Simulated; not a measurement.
Crystal: AgI (Iodargyrite).

```
I Ag
1.0
     4.59000    0.00000    0.00000
    -2.29500    3.97506    0.00000
     0.00000    0.00000    7.52000
I Ag
2 2
Cartesian
  0.0000 2.6500 3.7600
  2.2950 1.3250 0.0000
  0.0000 2.6500 0.9776
  2.2950 1.3250 4.7376
```

Base run:

| Quantity | Value |
| --- | --- |
| Program | unnamed code |
| Functional | PBEsol |
| Potentials or basis | all-electron LAPW, scalar-relativistic |
| Cutoff | 236 eV (chosen from the basis error) |
| Basis error allowed | 0.002 eV/atom |
| k mesh | 7 × 7 × 4 |
| Occupations | fermi-dirac, width 0.05 eV |
| Spin | no spin polarisation |

Its results: band gap on the k mesh 1.24 eV, direct; pressure -0.7 GPa; largest force 0.079 eV/Å.

Task: The run is repeated on the same cell with these changes: functional from PBEsol to LDA. What comes out?

Result: Band gap on the k mesh 1.09 eV, direct; pressure -2.4 GPa; largest force 0.077 eV/Å.

LDA binds more tightly than PBEsol, so the same cell stands under less pressure.

Caveats: spin-orbit coupling is left out, which moves the levels of the heavy elements.

Wall-clock times with 4 atoms in the input: LDA band structure, 46 s; PBEsol band structure, 48 s. They ran on 2 threads of Arm Neoverse V2. The times give a sense of scale, and aren't a controlled comparison. The hosts were shared, and the program was a development build.
